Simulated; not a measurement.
Runs of the program on SnSe. It takes space group Fm-3m (No. 225, cubic). Conventional cell: a = 6.020 Å, b = 6.020 Å, c = 6.020 Å, α = 90.00°, β = 90.00°, γ = 90.00°. Sn (site symmetry m-3m) has 6 Se at 3.01 Å as nearest neighbours. Around Se (site symmetry m-3m) lie 6 Sn at 3.01 Å. Measurements of this composition are mostly on another form, of space group No. 62.

```csv
task,level,potentials or basis,spin,cell,k mesh,cutoff (eV),smearing,other functionals evaluated on the density,basis error allowed,mesh quality,gap on the mesh (eV),pressure (GPa),relaxed volume (Å³/atom)
relaxation of cell and atoms,BLYP+D4,"all-electron LAPW, scalar-relativistic",off,relaxed,8 × 8 × 8,-,fermi-dirac 0.05 eV,-,0.001 eV/atom,not flagged,-,0.0,29.68
single point,PBE0,all-electron PAW datasets made for the crystal,off,as given,4 × 4 × 4,270,fermi-dirac 0.05 eV,-,-,coarse,0.92,-,-
band structure,r2SCAN,"all-electron LAPW, scalar-relativistic",off,as given,8 × 8 × 8,190,fermi-dirac 0.05 eV,-,0.001 eV/atom,not flagged,-,(a),-
relaxation of cell and atoms,BLYP,"all-electron LAPW, scalar-relativistic",off,relaxed,8 × 8 × 8,-,fermi-dirac 0.05 eV,-,0.001 eV/atom,not flagged,-,0.0,30.05
single point,revPBE-LDA,"all-electron LAPW, point nuclei","collinear, ferromagnetic start",as given,8 × 8 × 8,190,tetrahedron,"PBE, BLYP, RPBE",0.001 eV/atom,not flagged,0.23,(b),-
```

Question: Fill in the values left out.

Answer: (a) -0.1; (b) 8.1.

Caveats: some runs use coarse meshes; spin-orbit coupling is left out, which moves the levels of the heavy elements (some runs); the program warned that the printed levels may be off, so bands, gaps and densities of states are rough (some runs); the volume moved by +10 % from the deposited cell, more than functionals usually miss (some runs).

A k mesh can miss the band edges, and the runs leave out spin-orbit coupling on Se, Sn.

Not every run made on this cell is shown here.

Wall time of the runs with 2 atoms in the input: r2SCAN band structure, 13 s; BLYP cell relaxation, 20 s; revPBE-LDA single point, 21 s; PBE0 single point, 31 s; BLYP+D4 cell relaxation, 41 s. They ran on one thread of various Arm Neoverse and Intel Xeon processors. Launch command of the longest: `dft run input.yaml --threads 1 --pin off --max-ram 3072MiB --backend cpu --events-out ev --progress --plain --runs-dir out`. The times give a sense of scale, and aren't a controlled comparison. The hosts were shared, so the times are rough. The program was a development build.
